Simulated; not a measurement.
The system is TiSi.

```
Ti Si
1.0
     3.79895    0.00000    0.00000
     0.00000    1.80670    2.13948
     0.00000   -1.80670    2.13948
Ti Si
1 1
Direct
  0.00000 0.04484 0.04484
  0.50000 0.55666 0.55666
```

The cell comes from a database or a generator and needn't be the stable form of this composition.

```yaml
Program: an electronic-structure code
Task: relaxation of cell and atoms
Functional: PBEsol
Dispersion: D4
Potentials_or_basis: built-in PAW
Cutoff: "420 eV (not typed: the program's choice for these potentials)"
k_mesh: 7 × 10 × 10
Occupations: fermi-dirac, width 0.05 eV
Spin: no spin polarisation
```

At the start: volume 14.68 Å³/atom.

Where does the relaxation end?

It ends after 7 steps and the volume is 13.89 Å³/atom (-5.4 %); space group Cmmm (No. 65, to 0.05 Å).

The path:
```csv
step,energy change (eV),largest force (eV/Å),volume (Å³)
1,0.0000,0.0420,29.37
2,-0.0340,0.0419,27.57
3,-0.0368,0.0308,27.81
4,-0.0375,0.0127,27.82
5,-0.0377,0.0027,27.77
6,-0.0377,0.0002,27.79
7,-0.0375,0.0002,27.79
```

Final structure:
```cif
data_structure
_symmetry_space_group_name_H-M 'P 1'
_symmetry_Int_Tables_number 1
_cell_length_a 3.7882
_cell_length_b 2.7209
_cell_length_c 2.7209
_cell_angle_alpha 82.201
_cell_angle_beta 90.000
_cell_angle_gamma 90.000
_cell_volume 27.79
loop_
_atom_site_label
_atom_site_type_symbol
_atom_site_fract_x
_atom_site_fract_y
_atom_site_fract_z
_atom_site_occupancy
Ti1 Ti 0.00000 0.05073 0.05073 1
Si1 Si 0.50000 0.55077 0.55077 1
```

Caveat: the plane-wave basis is chosen anew once the cell has moved, so the energies of steps on either side of that aren't comparable; pairwise dispersion overbinds metals, which lowers pressure and volume; the PAW data sets come from PBE, with cores solved anew for the run's functional, which leaves a small shift of forces and pressure.

Run time: the PBEsol+D4 cell relaxation behind this (2 atoms in its input) needed 20 s of wall time on 2 threads of Arm Neoverse V2, with a peak memory of 0.37 GiB. The command was `dft run input.yaml --threads 2 --pin off --max-ram 5632MiB --backend cpu --events-out ev --progress --plain --runs-dir out`. The host was shared, and the program was a development build.
